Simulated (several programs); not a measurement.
**CdGa2Se4 (I-4) from semi-empirical methods to plane-wave DFT**

A 7-atom cell of CdGa2Se4 started from a crystallographic database, relaxed with r2SCAN in the unnamed code, was computed with several methods. It is tetragonal, I-4 (No. 82); a = 5.810 Å, c = 10.830 Å in the conventional setting, 26.11 Å³ an atom. Around Cd lie 4 Se at 2.66 Å; around Ga lie 4 Se at 2.42 Å; around Se lie 2 Ga at 2.42 Å and 1 Cd at 2.66 Å. Spin-unpolarised throughout; all numbers are computed.

```
CELL_PARAMETERS angstrom
-2.90491 2.90491 5.41495
2.90491 -2.90491 5.41495
2.90491 2.90491 -5.41495
ATOMIC_POSITIONS crystal
Cd 0.00000 0.00000 0.00000
Ga 0.75000 0.25000 0.50000
Ga 0.50000 0.50000 0.00000
Se 0.40085 0.40963 0.53538
Se 0.59037 0.12574 0.99121
Se 0.87426 0.86547 0.46462
Se 0.13453 0.59915 0.00879
```

Gaps and times are for a single point on this cell; volume and bulk modulus come from each method's own relaxation or energy curve at fixed shape, which is too stiff where a cell has free coordinates or axes. Times are rough, from shared hosts (Intel Xeon Platinum 8375C CPU @ 2.90GHz). A double dagger marks a value from a curve with shape and coordinates held. PM6 (MOPAC), PM7 (MOPAC), GFN1-xTB (tblite), GFN2-xTB (tblite) treat a cluster of cells at its zone centre, which samples few k points: where these miss a band edge, the gap comes out too large for that reason alone. Gaps from k meshes are read at a limited set of points (mesh, symmetry points, PBE's band edges), so each method's own least gap may be somewhat smaller. xTB and the PM methods were fitted mostly to molecules, and can miss a solid's gap by electronvolts. Minimal bases can be far off for gaps. GLLB-SC's gap includes the derivative discontinuity. d marks a direct gap, i an indirect one (no mark: not told apart), a dash a value that wasn't computed or didn't pass its checks.

```
                              method              kind  gap (eV)  own volume (Å³/atom)  bulk modulus (GPa)  atoms computed  processor time
                              PBEsol         semilocal         –                 25.26                   –               7               –
                         PM6 (MOPAC)    semi-empirical      2.88                     –                   –         cluster               –
                         PM7 (MOPAC)    semi-empirical      5.14                     –                   –         cluster               –
light PBE (260 eV and a coarse mesh)  light plane-wave    1.44 d                     –                   –               7           3.6 s
                   GFN1-xTB (tblite)     tight binding      1.15                26.42‡                 54‡         cluster               –
                   GFN2-xTB (tblite)     tight binding      3.20                27.78‡                 37‡         cluster               –
                                 LDA         semilocal    1.23 d                 24.27                   –               7               –
                                 PBE         semilocal    1.47 d                 27.00                 51‡               7               –
                      PBE/SZV (CP2K)       small basis    1.56 d                     –                   –               7               –
                      GLLB-SC (GPAW)   model potential      2.55                     –                   –               7               –
                              r2SCAN         semilocal    1.95 d                 26.11                 59‡               7               –
                     PBE/DZVP (CP2K)       small basis    1.46 d                27.39‡                 49‡               7               –
                             PBE+SOC         semilocal    1.34 d                     –                   –               7               –
                                PBE0            hybrid    3.02 d                     –                   –               7               –
                               HSE06            hybrid    2.40 d                     –                   –               7               –
                        Hartree-Fock    exact exchange    8.53 d                     –                   –               7               –
                            DDH-PBE0            hybrid    2.29 d                     –                   –               7               –
```

Against HSE06 (2.40 eV) and with closed or daggered gaps left aside, the nearest gap at the points sampled is that of DDH-PBE0 (-0.11 eV) and the farthest that of Hartree-Fock (+6.13 eV). HSE06 is only a yardstick of convenience, and nearness to it can be luck.

Volumes against r2SCAN's: PBEsol -3.3 %, LDA -7.1 %, PBE +3.4 %.

Only the rows marked +SOC include spin-orbit coupling.
